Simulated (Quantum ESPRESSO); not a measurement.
# HgS (Fm-3m) in Quantum ESPRESSO: settings compared, part 2 of 2

Quantum ESPRESSO 7.5. Earlier steps stand in the parts before.

## (4) Band structure, PBE

File pw.in:

```
&CONTROL
  calculation = 'scf'
  prefix = 'pwscf'
  outdir = './tmp'
  pseudo_dir = './pseudo'
  tprnfor = .true.
  tstress = .true.
  disk_io = 'low'
/
&SYSTEM
  ibrav = 0
  nat = 2
  ntyp = 2
  ecutwfc = 66
  nbnd = 20
  occupations = 'smearing'
  smearing = 'fd'
  degauss = 0.00367493
/
&ELECTRONS
  conv_thr = 4d-10
  electron_maxstep = 120
  mixing_beta = 0.5
/
ATOMIC_SPECIES
Hg   200.5920 Hg_ONCV_PBE-1.2.upf
S     32.0600 S_ONCV_PBE-1.2.upf
CELL_PARAMETERS bohr
   0.0000000000    5.2737815282    5.2737815282
   5.2737815282    0.0000000000    5.2737815282
   5.2737815282    5.2737815282    0.0000000000
ATOMIC_POSITIONS bohr
Hg     0.0000000000    0.0000000000    0.0000000000
S      5.2737815282    5.2737815282    5.2737815282
K_POINTS automatic
8 8 8 0 0 0
```

File bands.in:

```
&CONTROL
  calculation = 'bands'
  prefix = 'pwscf'
  outdir = './tmp'
  pseudo_dir = './pseudo'
  disk_io = 'low'
  verbosity = 'high'
/
&SYSTEM
  ibrav = 0
  nat = 2
  ntyp = 2
  ecutwfc = 66
  nbnd = 20
  occupations = 'smearing'
  smearing = 'fd'
  degauss = 0.00367493
/
&ELECTRONS
  conv_thr = 1d-08
  electron_maxstep = 120
  mixing_beta = 0.5
  diago_full_acc = .true.
  startingwfc = 'random'
/
ATOMIC_SPECIES
Hg   200.5920 Hg_ONCV_PBE-1.2.upf
S     32.0600 S_ONCV_PBE-1.2.upf
CELL_PARAMETERS bohr
   0.0000000000    5.2737815282    5.2737815282
   5.2737815282    0.0000000000    5.2737815282
   5.2737815282    5.2737815282    0.0000000000
ATOMIC_POSITIONS bohr
Hg     0.0000000000    0.0000000000    0.0000000000
S      5.2737815282    5.2737815282    5.2737815282
K_POINTS crystal
60
 0.0000000000  0.0000000000  0.0000000000 1
 0.0625000000  0.0000000000  0.0625000000 1
 0.1250000000  0.0000000000  0.1250000000 1
 0.1875000000  0.0000000000  0.1875000000 1
 0.2500000000  0.0000000000  0.2500000000 1
 0.3125000000  0.0000000000  0.3125000000 1
 0.3750000000  0.0000000000  0.3750000000 1
 0.4375000000  0.0000000000  0.4375000000 1
 0.5000000000  0.0000000000  0.5000000000 1
 0.5000000000  0.0625000000  0.5625000000 1
 0.5000000000  0.1250000000  0.6250000000 1
 0.5000000000  0.1875000000  0.6875000000 1
 0.5000000000  0.2500000000  0.7500000000 1
 0.4375000000  0.3125000000  0.7500000000 1
 0.3750000000  0.3750000000  0.7500000000 1
 0.3375000000  0.3375000000  0.6750000000 1
 0.3000000000  0.3000000000  0.6000000000 1
 0.2625000000  0.2625000000  0.5250000000 1
 0.2250000000  0.2250000000  0.4500000000 1
 0.1875000000  0.1875000000  0.3750000000 1
 0.1500000000  0.1500000000  0.3000000000 1
 0.1125000000  0.1125000000  0.2250000000 1
 0.0750000000  0.0750000000  0.1500000000 1
 0.0375000000  0.0375000000  0.0750000000 1
 0.0000000000  0.0000000000  0.0000000000 1
 0.0625000000  0.0625000000  0.0625000000 1
 0.1250000000  0.1250000000  0.1250000000 1
 0.1875000000  0.1875000000  0.1875000000 1
 0.2500000000  0.2500000000  0.2500000000 1
 0.3125000000  0.3125000000  0.3125000000 1
 0.3750000000  0.3750000000  0.3750000000 1
 0.4375000000  0.4375000000  0.4375000000 1
 0.5000000000  0.5000000000  0.5000000000 1
 0.5250000000  0.4500000000  0.5250000000 1
 0.5500000000  0.4000000000  0.5500000000 1
 0.5750000000  0.3500000000  0.5750000000 1
 0.6000000000  0.3000000000  0.6000000000 1
 0.6250000000  0.2500000000  0.6250000000 1
 0.5833333333  0.2500000000  0.6666666667 1
 0.5416666667  0.2500000000  0.7083333333 1
 0.5000000000  0.2500000000  0.7500000000 1
 0.5000000000  0.2857142857  0.7142857143 1
 0.5000000000  0.3214285714  0.6785714286 1
 0.5000000000  0.3571428571  0.6428571429 1
 0.5000000000  0.3928571429  0.6071428571 1
 0.5000000000  0.4285714286  0.5714285714 1
 0.5000000000  0.4642857143  0.5357142857 1
 0.5000000000  0.5000000000  0.5000000000 1
 0.4821428571  0.4821428571  0.5357142857 1
 0.4642857143  0.4642857143  0.5714285714 1
 0.4464285714  0.4464285714  0.6071428571 1
 0.4285714286  0.4285714286  0.6428571429 1
 0.4107142857  0.4107142857  0.6785714286 1
 0.3928571429  0.3928571429  0.7142857143 1
 0.3750000000  0.3750000000  0.7500000000 1
 0.6250000000  0.2500000000  0.6250000000 1
 0.5937500000  0.1875000000  0.5937500000 1
 0.5625000000  0.1250000000  0.5625000000 1
 0.5312500000  0.0625000000  0.5312500000 1
 0.5000000000  0.0000000000  0.5000000000 1
```

Started as:

```sh
OMP_NUM_THREADS=1 pw.x -in pw.in > pw.out
OMP_NUM_THREADS=1 pw.x -in bands.in > bands.out
```

Hardware: 1 thread of Arm Neoverse V1, shared host.

The run converged. Its results:

| Quantity | Value |
| --- | --- |
| Free energy | -4499.8290 eV |
| Pressure | -0.6 GPa |
| Band gap on the k mesh | none (metal or under the smearing width) |

Levels at the corners of the path, in eV from the Fermi level:
```
point  band 11  band 12  band 13  band 14  band 15  band 16
    Γ    -1.24    -1.24    -1.24    -0.89     9.63     9.63
    X    -4.31    -2.45    -2.45    -1.63     6.74     8.96
    W    -3.58    -3.22    -3.22     2.14     6.33     7.38
    K    -4.02    -3.59    -1.47     0.83     6.40     8.00
    Γ    -1.24    -1.24    -1.24    -0.89     9.63     9.63
    L    -4.82     0.11     0.11     3.19     4.70     5.64
    U    -4.02    -3.59    -1.47     0.83     6.40     8.00
    W    -3.58    -3.22    -3.22     2.14     6.33     7.38
    L    -4.82     0.11     0.11     3.19     4.70     5.64
    K    -4.02    -3.59    -1.47     0.83     6.40     8.00
    U    -4.02    -3.59    -1.47     0.83     6.40     8.00
    X    -4.31    -2.45    -2.45    -1.63     6.74     8.96
```

Caveat: spin-orbit coupling is left out, which moves the levels of the heavy elements.

## (5) Band structure, RPBE

Edit pw.in of step 4 so:

```diff
@@ -15,2 +15,3 @@
   nbnd = 20
+  input_dft = 'rpbe'
   occupations = 'smearing'
```

Edit bands.in of step 4 so:

```diff
@@ -14,2 +14,3 @@
   nbnd = 20
+  input_dft = 'rpbe'
   occupations = 'smearing'
```

Potentials or basis: SG15 PBE 1.2.

Started as:

```sh
OMP_NUM_THREADS=1 pw.x -in pw.in > pw.out
OMP_NUM_THREADS=1 pw.x -in bands.in > bands.out
```

pw.out:

```text
This program is part of the open-source Quantum ESPRESSO suite
     for quantum simulation of materials; please cite
         "P. Giannozzi et al., J. Phys.:Condens. Matter 21 395502 (2009);
         "P. Giannozzi et al., J. Phys.:Condens. Matter 29 465901 (2017);
         "P. Giannozzi et al., J. Chem. Phys. 152 154105 (2020);
     in publications or presentations arising from this work. More details at

     IMPORTANT: XC functional enforced from input :
     Exchange-correlation= RPBE
                           (   1   4  44   4   0   0   0)
     Any further DFT definition will be discarded
     Please, verify this is what you really want

     Message from routine setup:
     using ibrav=0 with symmetry is DISCOURAGED, use correct ibrav instead

     G-vector sticks info
     --------------------
     sticks:   dense  smooth     PW     G-vecs:    dense   smooth      PW
     Sum        1015    1015    301                21187    21187    3479

     Using Slab Decomposition

     bravais-lattice index     =            0
     lattice parameter (alat)  =       7.4583  a.u.
     unit-cell volume          =     293.3570 (a.u.)^3
     number of atoms/cell      =            2
     number of atomic types    =            2
     number of electrons       =        26.00
     number of Kohn-Sham states=           20
     kinetic-energy cutoff     =      66.0000  Ry
     charge density cutoff     =     264.0000  Ry
     scf convergence threshold =      4.0E-10
     mixing beta               =       0.5000
     number of iterations used =            8  plain     mixing
     Exchange-correlation= RPBE
                           (   1   4  44   4   0   0   0)

     celldm(1)=   7.458253  celldm(2)=   0.000000  celldm(3)=   0.000000
     celldm(4)=   0.000000  celldm(5)=   0.000000  celldm(6)=   0.000000

     crystal axes: (cart. coord. in units of alat)
               a(1) = (   0.000000   0.707107   0.707107 )
               a(2) = (   0.707107   0.000000   0.707107 )
               a(3) = (   0.707107   0.707107   0.000000 )

     reciprocal axes: (cart. coord. in units 2 pi/alat)
               b(1) = ( -0.707107  0.707107  0.707107 )
               b(2) = (  0.707107 -0.707107  0.707107 )
               b(3) = (  0.707107  0.707107 -0.707107 )

     PseudoPot. # 1 for Hg read from file:
     Hg_ONCV_PBE-1.2.upf
     Pseudo is Norm-conserving, Zval = 20.0
     Generated using ONCVPSP code by D. R. Hamann
     Using radial grid of  602 points,  8 beta functions with:
                l(1) =   0
                l(2) =   0
                l(3) =   1
                l(4) =   1
                l(5) =   2
                l(6) =   2
                l(7) =   3
                l(8) =   3

     PseudoPot. # 2 for S  read from file:
     S_ONCV_PBE-1.2.upf
     Pseudo is Norm-conserving, Zval =  6.0
     Generated using ONCVPSP code by D. R. Hamann
     Using radial grid of  602 points,  4 beta functions with:
                l(1) =   0
                l(2) =   0
                l(3) =   1
                l(4) =   1

     atomic species   valence    mass     pseudopotential
     Hg               20.00   200.59200     Hg( 1.00)
     S                 6.00    32.06000     S ( 1.00)

     48 Sym. Ops., with inversion, found

   Cartesian axes

     site n.     atom                  positions (alat units)
         1        Hg     tau(   1) = (   0.0000000   0.0000000   0.0000000  )
         2        S      tau(   2) = (   0.7071068   0.7071068   0.7071068  )

     number of k points=    29  Fermi-Dirac smearing, width (Ry)=  0.0037
                       cart. coord. in units 2pi/alat
        k(    1) = (   0.0000000   0.0000000   0.0000000), wk =   0.0039062
        k(    2) = (   0.0883883   0.0883883  -0.0883883), wk =   0.0312500
        k(    3) = (   0.1767767   0.1767767  -0.1767767), wk =   0.0312500
        k(    4) = (   0.2651650   0.2651650  -0.2651650), wk =   0.0312500
        k(    5) = (  -0.3535534  -0.3535534   0.3535534), wk =   0.0156250
        k(    6) = (   0.1767767   0.0000000   0.0000000), wk =   0.0234375
[... 21 lines left out ...]
        k(   28) = (  -0.7071068   0.1767767  -0.0000000), wk =   0.0468750
        k(   29) = (  -0.7071068   0.3535534   0.0000000), wk =   0.0234375

     Dense  grid:    21187 G-vectors     FFT dimensions: (  40,  40,  40)

     Initial potential from superposition of free atoms

     starting charge      25.9707, renormalised to      26.0000
     Starting wfcs are random

     Self-consistent Calculation

     iteration #  1     ecut=    66.00 Ry     beta= 0.50
     Davidson diagonalization with overlap
     ethr =  1.00E-02,  avg # of iterations =  9.1

     Threshold (ethr) on eigenvalues was too large:
     Diagonalizing with lowered threshold

     Davidson diagonalization with overlap
     ethr =  5.81E-04,  avg # of iterations =  2.5

     total energy              =    -330.74876978 Ry
     estimated scf accuracy    <       0.14202168 Ry
[... 50 lines left out ...]
     iteration #  9     ecut=    66.00 Ry     beta= 0.50
     Davidson diagonalization with overlap
     ethr =  1.68E-11,  avg # of iterations =  3.4

     End of self-consistent calculation

          k = 0.0000 0.0000 0.0000 (  2685 PWs)   bands (ev):

  -103.9708 -52.3254 -52.3254 -52.3254  -2.8016   4.1708   4.1708   4.1708
     4.1786   4.1786   9.0946   9.0946   9.0946   9.5289  20.0151  20.0151
    20.0152  21.3459  21.3810  21.3810

          k = 0.0884 0.0884-0.0884 (  2691 PWs)   bands (ev):
[... 19 lines left out ...]
  -103.9708 -52.3271 -52.3257 -52.3257  -1.7066   3.3158   3.6124   3.6124
     4.4863   4.4863   5.5286  10.4271  10.4271  13.6584  15.0682  16.0596
    16.0596  22.5851  22.5852  22.7354

          k = 0.1768 0.0000 0.0000 (  2689 PWs)   bands (ev):

  -103.9708 -52.3257 -52.3255 -52.3255  -2.6350   3.9627   4.1352   4.2026
     4.2056   4.2056   7.8385   8.9850   8.9850  11.5031  18.1337  18.9552
    19.3270  19.3270  22.7708  22.7708

          k = 0.2652 0.0884-0.0884 (  2658 PWs)   bands (ev):
[... 25 lines left out ...]
  -103.9708 -52.3265 -52.3258 -52.3256  -2.1212   3.6998   3.7396   4.0166
     4.3343   4.4343   6.1981   8.8949  10.2754  13.3907  15.5159  16.9805
    17.4762  20.8242  22.2229  22.7855

          k = 0.0000-0.1768 0.1768 (  2643 PWs)   bands (ev):

  -103.9708 -52.3260 -52.3257 -52.3255  -2.4757   3.9138   3.9645   4.1059
     4.2399   4.3195   7.0178   8.8581   9.8098  12.1577  17.2960  17.9722
    18.2767  20.2525  21.8527  22.2593

          k = 0.3536 0.0000 0.0000 (  2650 PWs)   bands (ev):

  -103.9708 -52.3262 -52.3258 -52.3258  -2.2629   3.7061   4.0498   4.2610
     4.3202   4.3202   7.2301   8.6260   8.6260  12.1816  16.4934  17.9440
    19.2457  19.2457  23.6077  24.6419

          k = 0.4419 0.0884-0.0884 (  2656 PWs)   bands (ev):
[... 13 lines left out ...]
  -103.9708 -52.3268 -52.3263 -52.3259  -1.7410   3.6636   3.7672   4.0824
     4.4808   4.5642   5.8641   7.9037   9.7271  12.6025  15.7520  17.4083
    17.8468  21.9261  22.0224  24.4299

          k = 0.0000-0.3536 0.3536 (  2650 PWs)   bands (ev):

  -103.9708 -52.3266 -52.3262 -52.3257  -1.8742   3.5688   3.6991   4.0717
     4.3959   4.5360   6.1501   7.9926  10.2728  13.6391  15.0849  16.8547
    17.3957  21.0970  23.3374  24.4729

          k = 0.5303-0.0000 0.0000 (  2658 PWs)   bands (ev):

  -103.9708 -52.3268 -52.3260 -52.3260  -1.9806   3.9654   4.1737   4.3200
     4.4925   4.4925   6.8475   8.1425   8.1425   9.8834  17.3662  18.3926
    20.1250  20.1250  24.3251  25.0516

          k =-0.0884-0.6187 0.6187 (  2658 PWs)   bands (ev):

  -103.9708 -52.3269 -52.3262 -52.3261  -1.8797   3.9499   4.2138   4.4121
     4.5605   4.7804   6.3421   7.4588   8.2414   9.9939  17.1761  18.7758
    19.9915  20.7184  23.9459  24.6624

          k = 0.0000-0.5303 0.5303 (  2624 PWs)   bands (ev):

  -103.9708 -52.3268 -52.3265 -52.3260  -1.7813   3.9025   3.9852   4.2966
     4.5356   4.7919   6.3512   6.7746   8.8716  11.2170  16.8324  18.4334
    18.8395  20.8362  22.7405  25.2497

          k =-0.7071 0.0000 0.0000 (  2650 PWs)   bands (ev):

  -103.9708 -52.3270 -52.3261 -52.3261  -1.9050   3.9306   4.3446   4.5883
     4.5883   5.1600   6.0755   7.9047   7.9047   8.7865  17.1811  19.3989
    20.9416  20.9416  24.3317  24.3320

          k = 0.3536 0.1768 0.0000 (  2653 PWs)   bands (ev):

  -103.9708 -52.3264 -52.3259 -52.3257  -2.1299   3.6607   3.9495   4.0494
     4.3395   4.4445   6.5200   8.4627   9.7269  12.7876  15.8548  17.4821
    18.0795  20.1839  23.1909  23.9923

          k =-0.2652-0.4419 0.6187 (  2658 PWs)   bands (ev):
[... 19 lines left out ...]
  -103.9708 -52.3267 -52.3264 -52.3260  -1.7748   3.8362   4.0133   4.1706
     4.5485   4.7638   6.1278   7.5251   8.2457  12.0040  16.6322  17.8097
    18.4068  21.6430  23.0644  24.5880

          k = 0.0000-0.3536 0.5303 (  2648 PWs)   bands (ev):

  -103.9708 -52.3267 -52.3265 -52.3259  -1.7585   3.7153   3.9248   4.1058
     4.5078   4.6601   6.1676   7.4206   8.9397  12.7172  15.9060  17.6790
    17.9922  21.8598  22.3621  25.1692

          k =-0.7071 0.1768-0.0000 (  2648 PWs)   bands (ev):

  -103.9708 -52.3269 -52.3263 -52.3261  -1.8344   3.9704   4.0973   4.3890
     4.5884   5.0428   6.4510   7.0696   7.7047  10.6921  17.2566  18.8219
    18.8777  21.5897  23.8239  24.3059

          k =-0.7071 0.3536 0.0000 (  2656 PWs)   bands (ev):

  -103.9708 -52.3266 -52.3266 -52.3261  -1.7595   3.8078   4.1173   4.1173
     4.5885   4.9780   6.8071   7.1474   7.1474  12.4966  16.7640  17.8129
    17.8129  22.8472  22.8472  24.2807

     the Fermi energy is    10.3214 ev

!    total energy              =    -330.79946138 Ry
     estimated scf accuracy    <          3.4E-11 Ry
     smearing contrib. (-TS)   =      -0.00065596 Ry
     internal energy E=F+TS    =    -330.79880542 Ry

     The total energy is F=E-TS. E is the sum of the following terms:
     one-electron contribution =    -178.49494482 Ry
     hartree contribution      =      94.07445332 Ry
     xc contribution           =     -32.06001645 Ry
     ewald contribution        =    -214.31829747 Ry

     convergence has been achieved in   9 iterations

     Forces acting on atoms (cartesian axes, Ry/au):

     atom    1 type  1   force =    -0.00000000   -0.00000000    0.00000000
     atom    2 type  2   force =     0.00000000    0.00000000   -0.00000000

     Total force =     0.000000     Total SCF correction =     0.000000

     Computing stress (Cartesian axis) and pressure

          total   stress  (Ry/bohr**3)                   (kbar)     P=       17.62
   0.00011976   0.00000000   0.00000000           17.62        0.00        0.00
   0.00000000   0.00011976   0.00000000            0.00       17.62        0.00
   0.00000000   0.00000000   0.00011976            0.00        0.00       17.62

=------------------------------------------------------------------------------=
   JOB DONE.
=------------------------------------------------------------------------------=
```

Hardware: 1 thread of Arm Neoverse V1, shared host.

Results:

```
Free energy            : -4500.7560 eV
Pressure               : 1.8 GPa
Band gap on the k mesh : none (metal or under the smearing width)
```

Levels at the corners of the path, in eV from the Fermi level:
```tsv
point	band 11	band 12	band 13	band 14	band 15	band 16
Γ	-1.23	-1.23	-1.23	-0.79	9.69	9.69
X	-4.25	-2.42	-2.42	-1.53	6.86	9.08
W	-3.51	-3.17	-3.17	2.18	6.44	7.49
K	-3.97	-3.55	-1.45	0.90	6.51	8.11
Γ	-1.23	-1.23	-1.23	-0.79	9.69	9.69
L	-4.79	0.11	0.11	3.34	4.75	5.74
U	-3.97	-3.55	-1.45	0.90	6.51	8.11
W	-3.51	-3.17	-3.17	2.18	6.44	7.49
L	-4.79	0.11	0.11	3.34	4.75	5.74
K	-3.97	-3.55	-1.45	0.90	6.51	8.11
U	-3.97	-3.55	-1.45	0.90	6.51	8.11
X	-4.25	-2.42	-2.42	-1.53	6.86	9.08
```

Caveat: the potentials were made for another functional, which shifts forces and pressure; spin-orbit coupling is left out, which moves the levels of the heavy elements.

## (6) The runs side by side

| level | form of the LDA correlation | gap on the mesh (eV) | pressure (GPa) |
| --- | --- | --- | --- |
| LDA | PZ81 | none | -6.8 |
| PBEsol | - | none | -4.8 |
| PBE | - | none | -0.6 |
| RPBE | - | none | 1.8 |

Alike in all rows: task band structure; potentials or basis SG15 PBE 1.2; no spin polarisation; cell as given; k mesh 8 × 8 × 8; cutoff (eV) 898; smearing fermi-dirac 0.05 eV.

Every run on the cell as given and a fine mesh finds a metal. The pressure there spans -6.8 GPa (LDA) to 1.8 GPa (RPBE); a positive pressure means that this level wants a larger cell, a negative one a smaller.

Caveats: spin-orbit coupling is left out, which moves the levels of the heavy elements; the potentials were made for another functional, which shifts forces and pressure (some runs).

Total energies depend on the potentials used, so only differences within one code and one set of settings carry meaning.
